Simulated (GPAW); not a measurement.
Wanted: an ASE script for a GPAW 26.7.0 run.

```
Task                : relaxation of cell and atoms
Functional          : r2SCAN
Dispersion          : D3(BJ)
Potentials or basis : GPAW PAW data sets (gpaw-data 1.2.1)
Cutoff              : 800 eV
Basis               : pw
k mesh              : 7 × 7 × 5
Occupations         : fermi-dirac, width 0.05 eV
Spin                : no spin polarisation
Maxiter             : 150
Optimizer           : BFGS
Fmax                : 0.02 eV/Å
Max steps           : 40
```

The structure of ZrB2 lies in ZrB2.xyz:

```xyz
3
Lattice="3.1700000000 0.0000000000 0.0000000000 -1.5850000000 2.7453005300 0.0000000000 0.0000000000 0.0000000000 3.5330000000" Properties=species:S:1:pos:R:3 pbc="T T T"
Zr     0.0000000000      0.0000000000      0.0000000000
B      1.5850000002      0.9151001766      1.7665000000
B     -0.0000000002      1.8302003534      1.7665000000
```

These files were run (other wordings do the same):

run.py

```python
from ase.calculators.mixing import SumCalculator
from ase.filters import FrechetCellFilter
from ase.io import read, write
from ase.optimize import BFGS
from dftd3.ase import DFTD3
from gpaw import GPAW, PW

atoms = read('ZrB2.xyz')

calc = GPAW(mode=PW(800),
            xc='MGGA_X_R2SCAN+MGGA_C_R2SCAN',
            kpts={'size': (7, 7, 5), 'gamma': True},
            occupations={'name': 'fermi-dirac', 'width': 0.05},
            nbands=20,
            convergence={'density': 1e-05, 'energy': 1e-05},
            maxiter=150,
            txt='gpaw.txt')
atoms.calc = SumCalculator([calc, DFTD3(method='r2scan', damping='d3bj')])
opt = BFGS(FrechetCellFilter(atoms), trajectory='relax.traj', logfile='-')
done = opt.run(fmax=0.02, steps=40)
calc.write('gs.gpw')
write('result.traj', atoms)
print('Converged:', done)
print('Cell:', atoms.cell.cellpar().round(4))
print('Volume:', round(atoms.get_volume(), 4))
print(atoms.get_scaled_positions().round(5))
```

Potentials or basis: GPAW PAW data sets (gpaw-data 1.2.1), pw.

The run is started by

```sh
$ OMP_NUM_THREADS=1 python run.py
```

Results of the run:

```yaml
Relaxed_volume: 10.15 Å³/atom
Relaxed_cell: a = 3.157 Å, b = 3.157 Å, c = 3.530 Å, α = 90.00°, β = 90.00°, γ = 120.00°
Space_group_after_relaxing_to_0.05_Å: P6/mmm (No. 191)
Energy_gained_by_relaxing: 0.6 meV/atom
Ionic_steps: 5
Pressure_after_relaxing: 0.0 GPa
Band_gap_on_the_k_mesh: none (metal or under the smearing width)
Dispersion_energy_per_atom: -0.185 eV
```

Caveat: the real-space grid changes only in steps as the cell moves; the PAW data sets were made with another functional, which shifts forces and pressure a little; pairwise dispersion overbinds metals, which lowers pressure and volume.

It took 2.5 min on 1 thread of AMD EPYC 9R14 (Zen 4) (shared host), peak memory 0.65 GiB.
